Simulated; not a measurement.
Ba3Ta2ZnO9: 17O NMR of the central transition

Cell: a computed structure from the Materials Project (it need not be an observed phase).

Space group P-3m1 (No. 164); a = 5.8522, c = 7.1850 Å, γ = 120.00°.

| site | Wyckoff | site symmetry | x | y | z |
| --- | --- | --- | --- | --- | --- |
| Ba1 | 2d | 3m. | 0.3333 | 0.6667 | 0.6622 |
| Ba3 | 1a | -3m. | 0.0000 | 0.0000 | 0.0000 |
| Ta | 2d | 3m. | 0.3333 | 0.6667 | 0.1750 |
| Zn | 1b | -3m. | 0.0000 | 0.0000 | 0.5000 |
| O7 | 6i | .m. | 0.1728 | 0.8272 | 0.3229 |
| O13 | 3e | .2/m. | 0.5000 | 0.0000 | 0.0000 |

One atom of each set is listed.

All values are calculated (DFT, r2SCAN, plane waves and PAW, scalar-relativistic, 500 eV cutoff, Γ-centred 5×5×3 k-points, Fermi–Dirac smearing 0.02 eV), not measured.

17O has I = 5/2 and Q = -25.58 mb (Pyykkö 2018); at 11.7 T its Larmor frequency is ν₀ = 67.6 MHz. Only the quadrupole interaction is simulated: positions count from each site's isotropic chemical shift, and J coupling is left out, as are shift anisotropy and dipolar coupling, which fast spinning averages.

(1) What does the 17O spectrum (fast magic-angle spinning) show for each site?

## Answers

(1) 

```
site                                                           first shell  C_Q (MHz)     η  P_Q (MHz)  δ_QIS (ppm)  breadth (kHz)
  O7  1 Ta at 1.94 Å, 1 Zn at 2.17 Å, angle 177°; also 4 Ba at 2.91–2.93 Å      -1.37  0.02       1.37        -2.48          0.360
 O13                  2 Ta at 2.11 Å, angle 180°; also 4 Ba at 2.93–2.96 Å      -1.70  0.05       1.70        -3.78          0.557
```

δ_QIS = −(ν_Q²/30ν₀²)[I(I+1) − 3/4](1 + η²/3) × 10⁶ ppm with ν_Q = 3|C_Q|/[2I(2I−1)]; it falls as 1/B₀² in ppm, and the breadth as 1/B₀ in kHz.

At O7 and O13 V_zz points along the line of its two bonds (within 12°) in each case.

At this cell the r2SCAN pressure is -5 GPa, so with r2SCAN the cell would shrink if it were relaxed. The entry's cell may itself be off. The largest force is 0.3 eV/Å, so the atoms aren't at the calculated equilibrium and relaxing them would move these values. Without spin–orbit coupling the gradients at and beside Ta can be off by some per cent, at some sites by more.

The run behind this (15 atoms in its input) took 28 s (wall time) on one thread of Intel Xeon Platinum 8488C (Sapphire Rapids). The command was `dft run input.yaml --threads 1 --pin off --max-ram 2560MiB --backend cpu --events-out ev --progress --plain --runs-dir out`. The host was shared with other jobs. The program was a development build.
